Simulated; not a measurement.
The cell is a 12-atom cell of OF2 (Pnma) from a materials database; cell and atoms were relaxed with r2SCAN+rVV10. The symmetry is Pnma (No. 62, orthorhombic); conventional cell a = 9.571 Å, b = 3.087 Å, c = 5.318 Å, 13.09 Å³ an atom. O has 2 F at 1.40 Å; F has 1 O at 1.40 Å.

```cif
data_structure
_symmetry_space_group_name_H-M 'P 1'
_symmetry_Int_Tables_number 1
_cell_length_a 9.5706
_cell_length_b 3.0868
_cell_length_c 5.3179
_cell_angle_alpha 90.000
_cell_angle_beta 90.000
_cell_angle_gamma 90.000
_cell_volume 157.10
loop_
_atom_site_label
_atom_site_type_symbol
_atom_site_fract_x
_atom_site_fract_y
_atom_site_fract_z
_atom_site_occupancy
O1 O 0.37923 0.25000 0.92017 1
O2 O 0.87923 0.25000 0.57983 1
O3 O 0.62077 0.75000 0.07983 1
O4 O 0.12077 0.75000 0.42017 1
F1 F 0.95291 0.25000 0.80808 1
F2 F 0.45291 0.25000 0.69192 1
F3 F 0.04709 0.75000 0.19192 1
F4 F 0.54709 0.75000 0.30808 1
F5 F 0.23882 0.25000 0.84528 1
F6 F 0.73882 0.25000 0.65472 1
F7 F 0.76118 0.75000 0.15472 1
F8 F 0.26118 0.75000 0.34528 1
```

4 runs of the program on this cell differ in the functional (and in the settings that go with it). Levels are in eV from each run's valence top; v1 is the last filled band, c1 the first empty one.

Run A, mean stress +4.8 GPa (compression positive):

| point | v4 | v3 | v2 | v1 | c1 | c2 |
| --- | --- | --- | --- | --- | --- | --- |
| Γ | -0.20 | -0.19 | -0.10 | 0.00 | 2.85 | 2.98 |
| X | -0.20 | -0.20 | -0.05 | -0.05 | 2.91 | 2.91 |
| S | -0.67 | -0.67 | -0.67 | -0.67 | 3.19 | 3.19 |
| Y | -0.70 | -0.70 | -0.65 | -0.65 | 3.02 | 3.02 |
| Z | -0.14 | -0.14 | -0.10 | -0.10 | 2.63 | 2.63 |
| U | -0.13 | -0.13 | -0.11 | -0.11 | 2.81 | 2.81 |

Run B, mean stress -1.0 GPa (compression positive):

| point | v4 | v3 | v2 | v1 | c1 | c2 |
| --- | --- | --- | --- | --- | --- | --- |
| Γ | -0.21 | -0.20 | -0.11 | 0.00 | 6.66 | 6.77 |
| X | -0.21 | -0.21 | -0.05 | -0.05 | 6.70 | 6.70 |
| S | -0.69 | -0.69 | -0.69 | -0.69 | 7.06 | 7.06 |
| Y | -0.71 | -0.71 | -0.66 | -0.66 | 6.86 | 6.86 |
| Z | -0.14 | -0.14 | -0.10 | -0.10 | 6.35 | 6.35 |
| U | -0.13 | -0.13 | -0.11 | -0.11 | 6.55 | 6.55 |

Run C, mean stress +0.7 GPa (compression positive):

| point | v4 | v3 | v2 | v1 | c1 | c2 |
| --- | --- | --- | --- | --- | --- | --- |
| Γ | -0.20 | -0.19 | -0.10 | 0.00 | 3.63 | 3.75 |
| X | -0.20 | -0.20 | -0.05 | -0.05 | 3.68 | 3.68 |
| S | -0.67 | -0.67 | -0.67 | -0.67 | 3.98 | 3.98 |
| Y | -0.69 | -0.69 | -0.65 | -0.65 | 3.80 | 3.80 |
| Z | -0.14 | -0.14 | -0.10 | -0.10 | 3.40 | 3.40 |
| U | -0.13 | -0.13 | -0.11 | -0.11 | 3.58 | 3.58 |

Run D, mean stress -1.0 GPa (compression positive):

| point | v4 | v3 | v2 | v1 | c1 | c2 |
| --- | --- | --- | --- | --- | --- | --- |
| Γ | -0.21 | -0.20 | -0.11 | 0.00 | 5.84 | 5.96 |
| X | -0.21 | -0.21 | -0.05 | -0.05 | 5.89 | 5.89 |
| S | -0.68 | -0.68 | -0.68 | -0.68 | 6.25 | 6.25 |
| Y | -0.71 | -0.71 | -0.66 | -0.66 | 6.05 | 6.05 |
| Z | -0.14 | -0.14 | -0.10 | -0.10 | 5.54 | 5.54 |
| U | -0.13 | -0.13 | -0.11 | -0.11 | 5.74 | 5.74 |

**Question.** Match the runs to PBE, r2SCAN, HSE06, PBE0.

**Answer.** A is PBE, B is PBE0, C is r2SCAN, D is HSE06. In order of the gap: PBE 2.63, r2SCAN 3.40, HSE06 5.54, PBE0 6.35 eV.

The values are computed, spin-unpolarised, and not measurements.

The stress of a hybrid is loosely converged in these runs.

The meshes of the hybrids are coarse, so their gaps aren't converged to the digits shown.

Cost: 6 timed runs behind this (inputs of 12 atoms) took 9.1 to 60 s of wall time each (median 45 s), on one NVIDIA H100 GPU, with 2 threads of AMD EPYC 7R13 (Zen 3). Among them: r2SCAN single point, 9.1 s; PBE band structure, 11 s; r2SCAN+rVV10 relaxation, 34 s; PBE0 single point, 56 s; HSE06 single point, 60 s. The times give a sense of scale, and aren't a controlled comparison. The hosts were shared with other jobs. The program was a development build.
